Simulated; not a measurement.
Compressing HfGeS: a fit and a missing row

HfGeS, P4/nmm, a = 3.636 Å, c = 7.993 Å. The structure is a COD entry; whether it is the stable form wasn't checked. The program: PBE, PAW, 420 eV, Γ-centred 10×10×6 mesh on 6 atoms, Gaussian smearing 0.10 eV; no spin polarisation. Shape and atoms are relaxed at each volume; pressure is positive in compression.

| V (Å³/atom) | P (GPa) |
| --- | --- |
| 15.497 | ? |
| 16.025 | 14.29 |
| 16.554 | 8.73 |
| 17.082 | 4.01 |
| 17.610 | 0.00 |
| 18.139 | -3.41 |
| 18.667 | -6.31 |
| 19.371 | -9.51 |

Take V0 = 17.610 Å³/atom, fit the third-order Birch–Murnaghan form to the other rows, and predict the missing pressure.

With the Eulerian strain f = ½[(V0/V)^(2/3) − 1] and y = P/[3f(1 + 2f)^(5/2)], the form is the line y = B0 + 1.5 B0 (B0′ − 4) f. Rows (f, y): 0.03245, 125.4; 0.02104, 124.8; 0.01025, 124.0; -0.00977, 122.2; -0.01906, 121.6; -0.03078, 120.7. Means f = 0.0006883, y = 123.12; Σ(Δf)² = 0.003004, ΣΔfΔy = 0.2308; the slope is their ratio. y = 123.1 + 76.83 f GPa, so B0 = 123.1 GPa and B0′ = 4 + 2 × (76.83)/(3 × 123.1) = 4.42. At V = 15.497, f = 0.04447, y = 126.52 and P = 20.89 GPa. The run gave 20.84 GPa, so the fit is 0.05 GPa too high, a small miss on the scale of the series.

Spin–orbit coupling is left out, which can shift energies with elements as heavy as these.

Wall times with 6 atoms in the input, where recorded: PBE cell relaxation, 32 s on 4 threads of Intel Xeon Platinum 8559C (Emerald Rapids); PBE fixed-volume relaxation (7 runs), 69 s to 2.6 min each on one thread (processor not recorded). This isn't a like-for-like benchmark. Some hosts were shared, and the program was a development build.
